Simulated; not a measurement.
# MgAu under compression and expansion

```cif
data_structure
_symmetry_space_group_name_H-M 'Pm-3m'
_symmetry_Int_Tables_number 221
_cell_length_a 3.2590
_cell_length_b 3.2590
_cell_length_c 3.2590
_cell_angle_alpha 90.000
_cell_angle_beta 90.000
_cell_angle_gamma 90.000
_cell_volume 34.61
loop_
_atom_site_label
_atom_site_type_symbol
_atom_site_symmetry_multiplicity
_atom_site_Wyckoff_symbol
_atom_site_fract_x
_atom_site_fract_y
_atom_site_fract_z
_atom_site_occupancy
Mg1 Mg 1 b 0.50000 0.50000 0.50000 1
Au1 Au 1 a 0.00000 0.00000 0.00000 1
```

The runs use the primitive cell with vectors (3.259, 0.000, 0.000), (0.000, 3.259, 0.000), (0.000, 0.000, 3.259) Å, to which the k mesh refers.

The cell is COD entry 9008804, as deposited and not checked against the literature; nothing was relaxed.

Spin–orbit coupling is left out, though it moves levels of the heavy atoms by tenths of an eV or more.

Methods: DFT, PBE, all-electron LAPW, scalar-relativistic; DFT, PBE, PAW with the program's default frozen-core files, scalar-relativistic.

For LAPW: a Γ-centred 13×13×13 k mesh, Fermi–Dirac smearing of 0.05 eV, basis error target 0.25 meV/atom, no spin polarisation. PAW takes a cutoff of 420 eV at this cell. The runs share mesh, smearing and spin set-up. Plane-wave (PAW) pressures include the program's estimate of the Pulay term.

The cell above is scaled evenly, with fractional coordinates and shape held.

Question: Estimate the equilibrium volume and bulk modulus that all-electron LAPW gives for this fixed shape.

Answer: V0 = 18.04 Å³/atom, B0 = 82 GPa, B0′ = 4.7, from a third-order Birch–Murnaghan fit to these pressures:
```json
{"V/V(cell)": "0.9500", "V (Å³/atom)": "16.442", "P, LAPW (GPa)": "9.48", "P, PAW (GPa)": "9.52", "free energy over the lowest listed, PAW (meV/atom)": "43.4"}
{"V/V(cell)": "0.9750", "V (Å³/atom)": "16.874", "P, LAPW (GPa)": "6.42", "P, PAW (GPa)": "6.45", "free energy over the lowest listed, PAW (meV/atom)": "21.9"}
{"V/V(cell)": "1.0000", "V (Å³/atom)": "17.307", "P, LAPW (GPa)": "3.76", "P, PAW (GPa)": "3.79", "free energy over the lowest listed, PAW (meV/atom)": "8.2"}
{"V/V(cell)": "1.0250", "V (Å³/atom)": "17.740", "P, LAPW (GPa)": "1.44", "P, PAW (GPa)": "1.47", "free energy over the lowest listed, PAW (meV/atom)": "1.2"}
{"V/V(cell)": "1.0500", "V (Å³/atom)": "18.172", "P, LAPW (GPa)": "-0.58", "P, PAW (GPa)": "-0.55", "free energy over the lowest listed, PAW (meV/atom)": "0.0"}
```

PAW's V0 lies 0.03 % from the all-electron value and its B0 -0.1 %. Symmetry fixes shape and coordinates here, so this is the relaxed modulus.

Cost: 10 timed runs behind this (inputs of 2 atoms) took 4.4 to 53 s of wall time each (median 22 s), on one thread (processor not recorded). Launch command: `dft run input.yaml --threads 1 --pin off --max-ram 2048MiB --backend cpu --events-out ev --progress --plain --runs-dir out`. The program was a development build.
